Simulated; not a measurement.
# Energy ranking of Re₃B structures

Computed with DFT PBE, scalar-relativistic, plane waves, PAW. All cells share a 420 eV cutoff and Γ-centred k meshes spaced at most about 0.3 Å⁻¹ (about 0.25 or finer for metals, 2π included). No spin polarisation.

Formation energies are uncorrected and refer to the elements' standard structures at the same level.

These are static total energies at zero pressure. The comparison covers the computed candidates alone. These runs have no spin–orbit coupling, which can matter for Re.

Invented guesses and database cells were relaxed alike, and ends that match in structure were merged. ΔE counts from the first row. Coordination counts Re atoms around B (those within 1.25 times the shortest such distance or 1.15 times the sum of covalent radii; a plus sign parts nearer from farther groups). The ends were matched against large subsets of the Crystallography Open Database and the Materials Project, so a missing match doesn't prove that a structure is unreported.

```tsv
#	reached from	type and space group	atoms	Å³/atom	coordination	ΔE (meV/atom)	gap on mesh (eV)	in databases
1	a cell as deposited in COD	Cmcm (No. 63)	8	12.5	B 6+2	0	0.00	COD
2	a relaxed cell, shaken at random and relaxed again	Cc (No. 9)	8	13.7	B 5+2	447	0.00	no match
3	TiAl3 (D0_22) type (I4/mmm)	TiAl3 (D0_22), I4/mmm (No. 139)	4	13.3	B 12	819	0.00	no match
4	CaAg3 type (Fm-3m)	BiF3 (D0_3), Fm-3m (No. 225)	4	13.3	B 8+6	882	0.00	no match
5	Cu3Au (L1_2) type (Pm-3m)	Cu3Au (L1_2), Pm-3m (No. 221)	4	13.3	B 12	996	0.00	no match
6	Li3N type (P6/mmm)	P6/mmm (No. 191)	4	15.1	B 2+6	1123	0.00	no match
7	ReO3 type (Pm-3m)	anti-ReO3, Pm-3m (No. 221)	4	16.8	B 6	1452	0.00	no match
```

The lowest: Space group Cmcm (No. 63), orthorhombic, a = 2.904 Å, b = 9.396 Å, c = 7.341 Å. Re on a site of symmetry m2m is surrounded by 2 B at 2.22 Å, 12 Re at 2.79–3.05 Å and 1 B at 3.02 Å; around Re on a site of symmetry m lie 2 B at 2.25 Å, 1 B at 2.58 Å and 11 Re at 2.68–3.05 Å; B has 6 Re at 2.22–2.25 Å and 2 Re at 2.58 Å. Its energy over the elements is −0.21 eV/atom. It is a structure that the Crystallography Open Database (COD) lists.

```
Re B
1.0
     1.45201   -4.69820    0.00000
     1.45201    4.69820    0.00000
     0.00000    0.00000    7.34120
Re B
6 2
Direct
  0.57631 0.42369 0.75000
  0.42369 0.57631 0.25000
  0.86701 0.13299 0.56563
  0.13299 0.86701 0.06563
  0.13299 0.86701 0.43437
  0.86701 0.13299 0.93437
  0.25492 0.74508 0.75000
  0.74508 0.25492 0.25000
```

The second: Space group Cc (No. 9), monoclinic, a = 6.287 Å, b = 6.579 Å, c = 5.287 Å, β = 90.7°. Around Re on its first site lie 1 B at 2.23 Å, 1 B at 2.39 Å, 8 Re at 2.56–2.93 Å, 1 B at 2.70 Å and 2 Re at 3.18 Å; Re on its second site has 1 B at 2.25 Å, 1 B at 2.45 Å, 8 Re at 2.49–2.87 Å and 1 B at 2.73 Å; around Re on its third site lie 1 B at 2.37 Å, 10 Re at 2.49–2.93 Å and 1 B at 2.99 Å; B has 5 Re at 2.23–2.45 Å, 2 Re at 2.70–2.73 Å, 2 B at 2.78 Å and 1 Re at 2.99 Å. Counting Re atoms around B, the first has B 6+2 and the second has B 5+2. Cells relaxed within their symmetry can be saddle points.

```
Re B
1.0
     3.14344   -3.28966    0.00000
     3.14344    3.28966    0.00000
    -0.06783    0.00000    5.28644
Re B
6 2
Direct
  0.05401 0.32301 0.22275
  0.04808 0.54982 0.73093
  0.57258 0.57152 0.49661
  0.57152 0.57258 0.99660
  0.54982 0.04808 0.23093
  0.32301 0.05401 0.72275
  0.87518 0.00589 0.54973
  0.00589 0.87518 0.04973
```

Some structure types and database cells were kept out of the candidates from the start, so a known form may be missing.
